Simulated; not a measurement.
The system is EuZn2Sb2.

```xyz
5
Lattice="4.5109 0.0000 0.0000 -2.2554 3.9065 0.0000 0.0000 0.0000 7.5225" Properties=species:S:1:pos:R:3 pbc="T T T"
Eu    0.0000    0.0000    0.0000
Sb    0.0000    2.6043    2.0117
Sb    2.2554    1.3022    5.5108
Zn    0.0000    2.6043    4.8031
Zn    2.2554    1.3022    2.7194
```

The cell is a database's computed one.

Base run:

| Property | Result |
| --- | --- |
| Program | unnamed code |
| Functional | r2SCAN |
| Potentials or basis | built-in PAW |
| Cutoff | 500 eV |
| Density cutoff | 2000 eV |
| k mesh | 7 × 7 × 4 |
| Occupations | fermi-dirac, width 0.05 eV |
| Spin | collinear spin, ferromagnetic start |
| Starting moments | [7.0, 0.0, 0.0, 0.0, 0.0] μB |

Its results: band gap on the k mesh none (metal or under the smearing width); pressure -0.2 GPa; net moment 6.96 μB per cell; site moments Eu +6.89; Sb -0.03; Zn -0.01 μB; largest force 0.026 eV/Å.

The run is repeated on the same cell with these changes: functional from r2SCAN to PBEsol; cutoff from 500 eV to 420 eV; density cutoff from 2000 eV to 1680 eV. What comes out?

Band gap on the k mesh none (metal or under the smearing width); pressure -2.1 GPa; net moment 6.95 μB per cell; site moments Eu +6.82; Sb -0.02; Zn -0.00 μB; largest force 0.087 eV/Å.

Caveats: spin-orbit coupling is left out, which moves the levels of the heavy elements; a cell with one magnetic atom can't hold antiferromagnetic order, which such compounds often take; without U or exact exchange the f levels are misplaced, which can close gaps and shift moments and volumes; the PAW data sets come from PBE, with cores solved anew for the run's functional, which leaves a small shift of forces and pressure; the magnetic or orbital state may not be the lowest (some runs).

Not every run made on this cell is shown here.

Wall times with 5 atoms in the input: PBEsol single point, 32 s on one thread of Intel Xeon at 2.3 GHz; r2SCAN band structure, 67 s on 2 threads of Intel Xeon Platinum 8488C (Sapphire Rapids). Launch command of the longer: `dft run input.yaml --threads 2 --pin off --max-ram 5632MiB --backend cpu --events-out ev --progress --plain --runs-dir out`. The times give a sense of scale, and aren't a controlled comparison. The hosts were shared, so the times are rough. The program was a development build.
